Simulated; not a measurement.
**ZrO2: C interstitial**

Level of theory: DFT PBE, scalar-relativistic, plane waves, PAW. Settings: 420 eV cutoff, 2×2×2 k-mesh, shifted by half a step, Gaussian smearing of 0.01 eV, collinear spin in charge +1, +3 alone.

Host crystal, relaxed:

```
Zr O
1.0
     5.32379    0.00000    0.00000
     0.00000    5.09810    0.00000
     0.00000    0.00000    5.12797
Zr O
4 8
Direct
  0.03060 0.73424 0.74990
  0.53060 0.26576 0.74990
  0.96940 0.26576 0.24990
  0.46940 0.73424 0.24990
  0.22600 0.46540 0.50149
  0.36446 0.93496 0.60461
  0.86446 0.06504 0.60461
  0.72600 0.53460 0.50149
  0.13554 0.93496 0.10461
  0.77400 0.53460 0.00149
  0.63554 0.06504 0.10461
  0.27400 0.46540 0.00149
```

Supercell of 48 atoms, rows in host cell vectors: 1 -1 -1; -1 -1 1; -1 1 -1. Atoms relax at the host's cell, keeping the symmetry that the supercell leaves at the site. The cell is small, so energies carry finite-size errors of tenths of an eV. The host's Kohn–Sham gap is 3.85 eV. Atoms are taken from and returned to the elements' standard states. Charged cells are corrected for image charges with the computed static dielectric tensor (mean 29.0) and aligned with the host's potential at far atoms (alignment terms reach 0.42 eV; the program doubts the alignment in some charges, where it is up to 0.42 eV). No band-filling term is added, and the Fermi level counts from the host's valence band top.

Defect: C interstitial at (0.167, 0.208, 0.750) of the host cell.

**Question.** What is the formation energy of the neutral defect?

**Answer.** 6.36 eV.

**Question.** Does the neutral defect carry a moment, and how do its surroundings relax?

**Answer.** The neutral run had no spin polarisation, so a moment wasn't tested. The nearest neighbours before are 1 O at 1.85 Å, 1 O at 1.90 Å, 1 O at 1.92 Å, 1 O at 1.93 Å, 1 Zr at 1.96 Å; after relaxation the atoms near the site are 1 O at 1.46 Å, 1 O at 1.48 Å; the largest move is 0.56 Å.

**Question.** Charges +3, +2, +1, 0 were computed. Which is stable where in the gap?

**Answer.** Among the charges computed the stable one is +3 at the valence band top, changing to +2 at 1.47 eV, changing to 0 at 2.04 eV. Other sites of the defect weren't tried. Levels between neighbouring charges: (+3/+2) 1.47 eV, (+2/+1) 2.11 eV, (+1/0) 1.97 eV.

Cost: 8 of the runs behind this (inputs of 2 to 49 atoms) took 2.5 s to 16 min of wall time each (median 3.2 min), on 1 to 4 threads of Arm Neoverse V2 or Intel Xeon Platinum 8375C (Ice Lake), where recorded. For example: PBE single point (48 atoms), 19 s on 4 threads; PBE relaxation (4 runs, 49 atoms), 5.7 to 16 min each on 4 threads. Launch command of the longest: `dft run input.yaml --threads 4 --pin off --max-ram 10240MiB --backend cpu --events-out ev --progress --plain --runs-dir out`. This isn't a like-for-like benchmark. Some machines were shared with other jobs. The program was a development build.
